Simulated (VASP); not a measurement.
# VO2 (C2/m) in VASP: single point with PBE

Aim: the single point of VO2 with PBE.

Program: VASP 6.6.1. These are calculated values, not measurements. Logs are shortened: lines on timing, memory, paths and dates and some standing lists are left out, and cuts for length are marked.

### Step 1. Starting point

The structure is monoclinic, space group C2/m (No. 12). The conventional cell has a = 12.030 Å, b = 3.693 Å, c = 6.420 Å, α = 90.00°, β = 106.10°, γ = 90.00°. Around V (site symmetry m) lie 5 O at 1.83 to 1.92 Å. V (site symmetry m) has 1 O at 1.66 Å as nearest neighbours. O (site symmetry m) has 4 V at 1.97 to 2.18 Å as nearest neighbours. O (site symmetry m) has 3 V at 1.83 to 1.96 Å as nearest neighbours. Around O (site symmetry m) lie 1 V at 1.66 Å. O (site symmetry m) is surrounded by 3 V at 1.92 to 1.97 Å.

### Step 2. Single point, PBE, collinear spin, ferromagnetic start

Input file INCAR:

```
PREC     = Accurate       # precision mode
ENCUT    = 520            # plane-wave cutoff, eV
EDIFF    = 1E-6           # SCF threshold, eV
ISMEAR   = 0              # smearing method
SIGMA    = 0.013000000000000001 # smearing width, eV
LREAL    = F              # projectors in reciprocal space
LASPH    = T              # aspherical terms in the spheres
NELM     = 150            # most SCF steps
ALGO     = Fast           # electronic algorithm
ISIF     = 2              # what is computed and relaxed
LWAVE    = F              # write WAVECAR
LCHARG   = F              # write CHGCAR
ISPIN    = 2              # spin polarisation
MAGMOM   = 2 2 2 2 0 0 0 0 0 0 0 0 # initial moments
LORBIT   = 11             # projections on sites
LMAXMIX  = 4              # l up to which the mixer works
GGA      = PE             # functional
```

Input file KPOINTS:

```
Automatic mesh
0
Gamma
  8 8 5
```

Input file POSCAR:

```
VO2
1.0
    6.0150000000     -1.8465000000      0.0000000000
    6.0150000000      1.8465000000      0.0000000000
   -1.7803600742      0.0000000000      6.1682021697
V O
4 8
Direct
    0.0980000000      0.0980000000      0.7000000000
    0.9020000000      0.9020000000      0.3000000000
    0.1950000000      0.1950000000      0.2750000000
    0.8050000000      0.8050000000      0.7250000000
    0.2620000000      0.2620000000      0.6270000000
    0.7380000000      0.7380000000      0.3730000000
    0.0660000000      0.0660000000      0.4050000000
    0.9340000000      0.9340000000      0.5950000000
    0.1370000000      0.1370000000      0.0090000000
    0.8630000000      0.8630000000      0.9910000000
    0.3580000000      0.3580000000      0.2710000000
    0.6420000000      0.6420000000      0.7290000000
```

Potentials or basis: VASP PAW PBE potentials, release 64 (V_sv, O).

The run is started by

```
$ cat potpaw_PBE.64/V_sv/POTCAR potpaw_PBE.64/O/POTCAR > POTCAR
$ mpirun -np 1 vasp_std > vasp.out
```

OUTCAR:

```text
PREC = Accurate
   ENCUT = 520
   EDIFF = 1E-6
   ISMEAR = 0
   LREAL = F
   LASPH = T
   NELM = 150
   ISIF = 2
   ISPIN = 2
   LORBIT = 11
   GGA = PE

 ion  position               nearest neighbor table
   1  0.098  0.098  0.700-   7 1.83   8 1.90   9 1.91  12 1.92  12 1.92   5 2.15
   2  0.902  0.902  0.300-   8 1.83   7 1.90  10 1.91  11 1.92  11 1.92   6 2.15
   3  0.195  0.195  0.275-   9 1.66   7 1.96  11 1.97   6 1.97   6 1.97   5 2.18
   4  0.805  0.805  0.725-  10 1.66   8 1.96  12 1.97   5 1.97   5 1.97   6 2.18
   5  0.262  0.262  0.627-   4 1.97   4 1.97   1 2.15   3 2.18
   6  0.738  0.738  0.373-   3 1.97   3 1.97   2 2.15   4 2.18
   7  0.066  0.066  0.405-   1 1.83   2 1.90   3 1.96
   8  0.934  0.934  0.595-   2 1.83   1 1.90   4 1.96
   9  0.137  0.137  0.009-   3 1.66   1 1.91
  10  0.863  0.863  0.991-   4 1.66   2 1.91
  11  0.358  0.358  0.271-   2 1.92   2 1.92   3 1.97
  12  0.642  0.642  0.729-   1 1.92   1 1.92   4 1.97

  LATTYP: Found a base centered monoclinic cell.
 ALAT       =    12.0300000000
 B/A-ratio  =     0.3069825436
 C/A-ratio  =     0.5336658354
 COS(beta)  =    -0.2773146533

  Lattice vectors:

 A1 = (   6.0150000000,  -1.8465000000,   0.0000000000)
 A2 = (   6.0150000000,   1.8465000000,   0.0000000000)
 A3 = (  -1.7803600742,   0.0000000000,   6.1682021697)

Analysis of symmetry for initial positions (statically):
=====================================================================
 Subroutine PRICEL returns:
 Original cell was already a primitive cell.

 Routine SETGRP: Setting up the symmetry group for a
 base centered monoclinic supercell.

 Subroutine GETGRP returns: Found  4 space group operations
 (whereof  4 operations were pure point group operations)
 out of a pool of  4 trial point group operations.

The static configuration has the point symmetry C_2h.

Analysis of symmetry for dynamics (positions and initial velocities):
=====================================================================
 Subroutine PRICEL returns:
 Original cell was already a primitive cell.

 Routine SETGRP: Setting up the symmetry group for a
 base centered monoclinic supercell.

 Subroutine GETGRP returns: Found  4 space group operations
 (whereof  4 operations were pure point group operations)
 out of a pool of  4 trial point group operations.

The dynamic configuration has the point symmetry C_2h.
[... 187 lines left out ...]
 fundamental gap:      0.0028660594
 Fermi energy:         5.1218694971

 spin component 1

 k-point     1 :       0.0000    0.0000    0.0000
  band No.  band energies     occupation
      1     -60.9843      1.00000
      2     -60.9779      1.00000
      3     -60.9550      1.00000
      4     -60.9457      1.00000
      5     -35.0811      1.00000
      6     -35.0304      1.00000
[... 1549 lines left out ...]
     61       7.3316      0.00000
     62       7.5144      0.00000

 [... further k-points ...]

 spin component 2

 k-point     1 :       0.0000    0.0000    0.0000
  band No.  band energies     occupation
      1     -60.0484      1.00000
      2     -60.0443      1.00000
      3     -59.6900      1.00000
      4     -59.6775      1.00000
      5     -34.4489      1.00000
      6     -34.4009      1.00000
[... 1549 lines left out ...]
     61       7.8429      0.00000
     62       8.0789      0.00000

 [... further k-points ...]

 [bands above 62 left out]

------------------------ aborting loop because EDIFF is reached ----------------------------------------

  FORCE on cell =-STRESS in cart. coord.  units (eV):
  Direction    XX          YY          ZZ          XY          YZ          ZX
  --------------------------------------------------------------------------------------
  -------------------------------------------------------------------------------------
  Total        1.2945542     -0.8423401     12.3759809      0.0000000      0.0000000      0.7591613
  in kB       15.1376093     -9.8497346    144.7160412      0.0000000      0.0000000      8.8770997
  external PRESSURE =      50.0013053 kB  Pullay stress =       0.0000000 kB

 VOLUME and BASIS-vectors are now :
 -----------------------------------------------------------------------------
  energy-cutoff  :      520.00
  volume of cell :      137.02
      direct lattice vectors                 reciprocal lattice vectors
     6.015000000 -1.846500000  0.000000000     0.083125520 -0.270782562  0.023992948
     6.015000000  1.846500000  0.000000000     0.083125520  0.270782562  0.023992948
    -1.780360074  0.000000000  6.168202170     0.000000000  0.000000000  0.162121794

 POSITION                                       TOTAL-FORCE (eV/Angst)
 -----------------------------------------------------------------------------------
     -0.06731      0.00000      4.31774         0.514035      0.000000      0.317151
     10.31695      0.00000      1.85046        -0.514035      0.000000     -0.317151
      1.85625      0.00000      1.69626         0.657739      0.000000      2.094322
      8.39339      0.00000      4.47195        -0.657739      0.000000     -2.094322
      2.03557      0.00000      3.86746         0.334085      0.000000      2.025180
      8.21407      0.00000      2.30074        -0.334085      0.000000     -2.025180
      0.07293      0.00000      2.49812         0.136161      0.000000     -3.146031
     10.17671      0.00000      3.67008        -0.136161      0.000000      3.146031
      1.63209      0.00000      0.05551        -0.767002      0.000000     -0.405298
      8.61755      0.00000      6.11269         0.767002      0.000000      0.405298
      3.82426      0.00000      1.67158         0.129648      0.000000      0.127272
      6.42538      0.00000      4.49662        -0.129648      0.000000     -0.127272
 -----------------------------------------------------------------------------------
    total drift:                                0.000000     -0.000000      0.000000

  FREE ENERGIE OF THE ION-ELECTRON SYSTEM (eV)
  ---------------------------------------------------
  free  energy   TOTEN  =      -103.1273086974 eV

  energy  without entropy=     -103.1270034778  energy(sigma->0) =     -103.12715609

 total charge

# of ion       s       p       d       tot
------------------------------------------
    1        2.279   6.320   2.983  11.582
    2        2.279   6.320   2.983  11.582
    3        2.301   6.341   3.036  11.678
    4        2.301   6.341   3.036  11.678
    5        1.569   3.470   0.000   5.039
    6        1.569   3.470   0.000   5.039
    7        1.576   3.502   0.000   5.078
    8        1.576   3.502   0.000   5.078
    9        1.591   3.460   0.000   5.051
   10        1.591   3.460   0.000   5.051
   11        1.570   3.477   0.000   5.047
   12        1.570   3.477   0.000   5.047
--------------------------------------------------
tot         21.773  53.141  12.036  86.950

 magnetization (x)

# of ion       s       p       d       tot
------------------------------------------
    1        0.014   0.014   1.183   1.210
    2        0.014   0.014   1.183   1.210
    3        0.010   0.010   0.875   0.895
    4        0.010   0.010   0.875   0.895
    5       -0.001  -0.025   0.000  -0.026
    6       -0.001  -0.025   0.000  -0.026
    7       -0.003  -0.070   0.000  -0.072
    8       -0.003  -0.070   0.000  -0.072
    9       -0.002  -0.079   0.000  -0.081
   10       -0.002  -0.079   0.000  -0.081
   11       -0.001  -0.044   0.000  -0.046
   12       -0.001  -0.044   0.000  -0.046
--------------------------------------------------
tot          0.033  -0.388   4.115   3.761
```

Run time: 26 min. Hardware: 1 thread of Intel Xeon 6975P-C (Granite Rapids), shared host; peak memory 1.1 GiB.

Results:

- Free energy: -103.1273 eV
- Pressure: 5.0 GPa
- Largest force: 3.149 eV/Å
- Band gap on the k mesh: none (metal or under the smearing width)
- Net moment: 4.00 μB per cell
- Site moments: V +1.21, +0.90; O -0.03, -0.07, -0.08, -0.05 μB
- Valence electrons inside the program's atomic spheres: V 11.58, 11.68; O 5.04, 5.08, 5.05

Forces on the atoms (eV/Å):
```
V    0.514  0.000  0.317
V   -0.514  0.000 -0.317
V    0.658  0.000  2.094
V   -0.658  0.000 -2.094
O    0.334  0.000  2.025
O   -0.334  0.000 -2.025
O    0.136  0.000 -3.146
O   -0.136  0.000  3.146
O   -0.767  0.000 -0.405
O    0.767  0.000  0.405
O    0.130  0.000  0.127
O   -0.130  0.000 -0.127
```

Stress tensor (GPa, compression positive):
```
 1.51  0.00  0.89
 0.00 -0.98  0.00
 0.89  0.00 14.47
```

Caveat: semilocal functionals often make such compounds metallic where correlation or magnetic order opens a gap, which also shifts bond lengths; forces of over 1 eV/Å show positions far from the minimum, so gaps and moduli don't describe the material at rest.
